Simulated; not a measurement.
**PdPt: what changed settings do**

All trials start from this input:

```yaml
crystal:
  lattice:
    - [1.3834012978, 0.7987071117, 4.5603668681]
    - [-1.3834012978, 0.7987071117, 4.5603668681]
    - [0.0, -1.5974142233, 4.5603668681]
  atoms:
    - { symbol: Pd, position: [0.0, 0.0, 0.0] }
    - { symbol: Pt, position: [0.5, 0.5, 0.5] }
basis:
  ecutwfc: 420
kpoints:
  mp_grid: { grid: [6, 6, 6] }
hamiltonian:
  xc: pbe
scf:
  occupations: { method: gaussian, width: 0.1 }
output:
  forces: true
  stress: true
  eigenvalues: true
```

Command:

```bash
dft run input.yaml --threads 1 --pin off --max-ram 1331MiB --backend cpu --events-out ev --progress --plain --runs-dir out
```

The run converges in 7 SCF iterations on 32 irreducible k-points: pressure 3.74 GPa, no gap.

Settings here are deliberately varied, not converged. Each trial's input is given as a difference from the reference's; energies are extrapolated to zero smearing where there is one, and pressure is positive in compression.

Trial 1 (origin moved):

```diff
 crystal:
   atoms:
-    - { symbol: Pd, position: [0.0, 0.0, 0.0] }
-    - { symbol: Pt, position: [0.5, 0.5, 0.5] }
+    - { symbol: Pd, position: [0.668, 0.176, 0.721] }
+    - { symbol: Pt, position: [1.168, 0.676, 1.221] }
 basis:
+  precision: f64
 scf:
-  occupations: { method: gaussian, width: 0.1 }
+  occupations: { method: fermi_dirac }
+  max_iter: 40
```

The run converges in 6 SCF iterations on 32 irreducible k-points: energy 2.93 meV per atom below the reference, pressure 4.05 GPa, no gap.

Trial 2:

```diff
 crystal:
   lattice:
-    - [1.3834012978, 0.7987071117, 4.5603668681]
-    - [-1.3834012978, 0.7987071117, 4.5603668681]
-    - [0.0, -1.5974142233, 4.5603668681]
+    - [1.4280576514, 0.8244894695, 4.7075760371]
+    - [-1.4280576514, 0.8244894695, 4.7075760371]
+    - [0.0, -1.6489789389, 4.7075760371]
 kpoints:
-  mp_grid: { grid: [6, 6, 6] }
+  mp_grid: { grid: [6, 6, 6], shift: [1.5, 0, 0] }
 hamiltonian:
-  xc: pbe
+  xc: blyp
 scf:
+  max_iter: 40
```

The program refuses the input:

```text
Error: invalid value for `kpoints.mp_grid.shift`: each number counts steps of the mesh from Γ, half a step is 0.5 and a whole step moves no point: type 0.5 for a flag of 1, and leave whole steps out of any other number: each must be finite and in (-1, 1); got [1.5, 0, 0]
```

Next try, with these keys changed back:

```diff
 kpoints:
-  mp_grid: { grid: [6, 6, 6], shift: [1.5, 0, 0] }
+  mp_grid: { grid: [6, 6, 6] }
```

The run converges in 7 SCF iterations on 32 irreducible k-points: pressure -2.87 GPa, no gap.

Trial 3 (volume scaled):

```diff
 crystal:
   lattice:
-    - [1.3834012978, 0.7987071117, 4.5603668681]
-    - [-1.3834012978, 0.7987071117, 4.5603668681]
-    - [0.0, -1.5974142233, 4.5603668681]
+    - [1.3241831072, 0.7645174734, 4.3651547667]
+    - [-1.3241831072, 0.7645174734, 4.3651547667]
+    - [0.0, -1.5290349468, 4.3651547667]
 basis:
-  ecutwfc: 420
+  ecutwfc: 170
 kpoints:
-  mp_grid: { grid: [6, 6, 6] }
+  mp_grid: { kspacing: 0.6 }
 hamiltonian:
-  xc: pbe
+  xc: rpbe
+  hubbard: { sites: [{ species: Pt, l: d, u: 4.9, j: 0.57 }] }
 scf:
+  n_extra_bands: 30
```

The run converges in 11 SCF iterations on 19 irreducible k-points: pressure -70.15 GPa (unreliable at so low a cutoff), no gap. It warns that the cutoff lies under the recommended one, 420 eV for these potentials; that the count of filled bands differs between k-points. Under a U the state reached may not be the lowest.

Trial 4 (volume scaled):

```diff
 crystal:
   lattice:
-    - [1.3834012978, 0.7987071117, 4.5603668681]
-    - [-1.3834012978, 0.7987071117, 4.5603668681]
-    - [0.0, -1.5974142233, 4.5603668681]
+    - [1.4323720512, 0.8269803893, 4.7217984076]
+    - [-1.4323720512, 0.8269803893, 4.7217984076]
+    - [0.0, -1.6539607786, 4.7217984076]
```

The run converges in 7 SCF iterations on 32 irreducible k-points: energy 68.4 meV per atom above the reference, pressure -14.64 GPa, no gap.

Trial 5:

```diff
 scf:
-  occupations: { method: gaussian, width: 0.1 }
+  occupations: { method: cold }
+  convergence: { dr2_threshold: "1e-6 eV" }
```

The run converges in 6 SCF iterations on 32 irreducible k-points: energy 1.02 meV per atom above the reference, pressure 3.68 GPa, no gap. It warns that the SCF threshold is loose for the forces; that the SCF threshold is loose for the stress.

Trial 6:

```diff
 basis:
-  ecutwfc: 420
+  ecutwfc: "43 Ry"
+  ecutrho_ratio: 5
 kpoints:
-  mp_grid: { grid: [6, 6, 6] }
+  mp_grid: { kspacing: 0.83 }
 scf:
+  mixing: { beta: 0.64, preconditioner: kerker }
+  initial_density: { chi_scale: 0, normalization: atom }
+  max_iter: 92
```

The run converges in 12 SCF iterations on 13 irreducible k-points: energy 24.7 meV per atom below the reference, pressure 4.36 GPa, no gap.

Trial 7:

```diff
 kpoints:
-  mp_grid: { grid: [6, 6, 6] }
+  mp_grid: { grid: [3, 3, 3] }
 hamiltonian:
-  xc: pbe
+  xc: lda
+  hubbard: { sites: [{ species: Pt, l: d, u_eff: 1.5 }] }
 scf:
-  occupations: { method: gaussian, width: 0.1 }
+  occupations: { method: cold, width: 0.0014 }
+  convergence: { dr2_threshold: "1e-5 eV" }
```

The run converges in 15 SCF iterations on 6 irreducible k-points: pressure -8.34 GPa, no gap. It warns that the count of filled bands differs between k-points; that the SCF threshold is loose for the forces; that the SCF threshold is loose for the stress.

Trial 8 (volume scaled):

```diff
 crystal:
   lattice:
-    - [1.3834012978, 0.7987071117, 4.5603668681]
-    - [-1.3834012978, 0.7987071117, 4.5603668681]
-    - [0.0, -1.5974142233, 4.5603668681]
+    - [1.3797023462, 0.796571521, 4.5481733156]
+    - [-1.3797023462, 0.796571521, 4.5481733156]
+    - [0.0, -1.5931430419, 4.5481733156]
   atoms:
-    - { symbol: Pd, position: [0.0, 0.0, 0.0] }
-    - { symbol: Pt, position: [0.5, 0.5, 0.5] }
+    - { symbol: Pd, position: [0.0, 0.0, 0.0], spin: 2.0 }
+    - { symbol: Pt, position: [0.5, 0.5, 0.5], spin: 2.0 }
 basis:
-  ecutwfc: 420
+  ecutwfc: 360
 kpoints:
-  mp_grid: { grid: [6, 6, 6] }
+  mp_grid: { grid: [3, 3, 3] }
 scf:
+  lower_state_search: "off"
 output:
+  populations: true
+  dos: { projected: true }
+magnetization:
+  spin_polarized: true
+  magnetic_field: 100
```

The run converges in 23 SCF iterations on 6 irreducible k-points: pressure 9.53 GPa, no gap, cell moment 0.66 μB (in the typed magnetic field). It warns that the cutoff lies under the recommended one, 420 eV for these potentials.

Trial 9:

```diff
 basis:
-  ecutwfc: 420
+  ecutwfc: "30 Ry"
 scf:
+  n_extra_bands: 2
```

The run converges in 7 SCF iterations on 32 irreducible k-points: energy 0.25 meV per atom above the reference, pressure 3.75 GPa, no gap. It warns that the cutoff lies under the recommended one, 420 eV for these potentials.

Trial 10:

```diff
 basis:
-  ecutwfc: 420
+  ecutwfc: 200
 kpoints:
-  mp_grid: { grid: [6, 6, 6] }
+  mp_grid: { grid: [3, 1, 5] }
 hamiltonian:
+  dispersion: d3bj
 scf:
-  occupations: { method: gaussian, width: 0.1 }
+  occupations: { method: gaussian, width: 0.053 }
+  n_extra_bands: 2
+  mixing: { algorithm: msr1, beta: 0.36 }
+  initial_density: { chi_scale: 0, normalization: atom }
+  max_iter: 92
 output:
+  dos: {}
```

The run converges in 15 SCF iterations on 8 irreducible k-points: pressure -2.46 GPa (unreliable at so low a cutoff), no gap. It warns that the cutoff lies under the recommended one, 420 eV for these potentials; that the mesh lowers the symmetry.

Trial 11:

```diff
 basis:
-  ecutwfc: 420
+  ecutwfc: 440
+  ecutrho_ratio: 8
 hamiltonian:
-  xc: pbe
+  xc: gga
 scf:
+  max_iter: 55
```

The program refuses the input:

```text
Error: YAML parse error: error: line 15 column 7: hamiltonian.xc: unknown variant `gga`, expected one of `lda`, `lda-pw`, `pw92`, `pbe`, `pbesol`, `rpbe`, `revpbe`, `blyp`, `pbe0`, `revpbe0`, `b3lyp`, `b3lyp5`, `hse06`, `wpbeh`, `hiss`, `lc_wpbe`, `cam_b3lyp`, `hf`, `r2scan` …
```

Next try, with these keys changed back:

```diff
 hamiltonian:
-  xc: gga
+  xc: pbe
```

The run converges in 7 SCF iterations on 32 irreducible k-points: energy 0.58 meV per atom below the reference, pressure 3.74 GPa, no gap.

Trial 12 (origin moved):

```diff
 crystal:
   atoms:
-    - { symbol: Pd, position: [0.0, 0.0, 0.0] }
-    - { symbol: Pt, position: [0.5, 0.5, 0.5] }
+    - { symbol: Pd, position: [0.143, 0.804, 0.62] }
+    - { symbol: Pt, position: [0.643, 1.304, 1.12] }
 basis:
-  ecutwfc: 420
+  ecutwfc: "22 Ha"
 kpoints:
-  mp_grid: { grid: [6, 6, 6] }
+  mp_grid: { kspacing: 0.71 }
 hamiltonian:
-  xc: pbe
+  xc: revpbe
 scf:
+  n_extra_bands: 2
+  max_iter: 60
 output:
+  dos: { method: smearing }
```

The run converges in 8 SCF iterations on 13 irreducible k-points: pressure 7.64 GPa, no gap.

Wall times with 2 atoms in the input, where recorded: PBE+D3(BJ) single point, 3.6 s; revPBE single point, 4.4 s; BLYP single point, 5.5 s; PBE single point (8 runs), 3.9 to 9.9 s each; LDA+U single point, 7.3 s; RPBE+U single point, 8 s. They ran on one thread (processor not recorded). This isn't a like-for-like benchmark. The program was a development build.
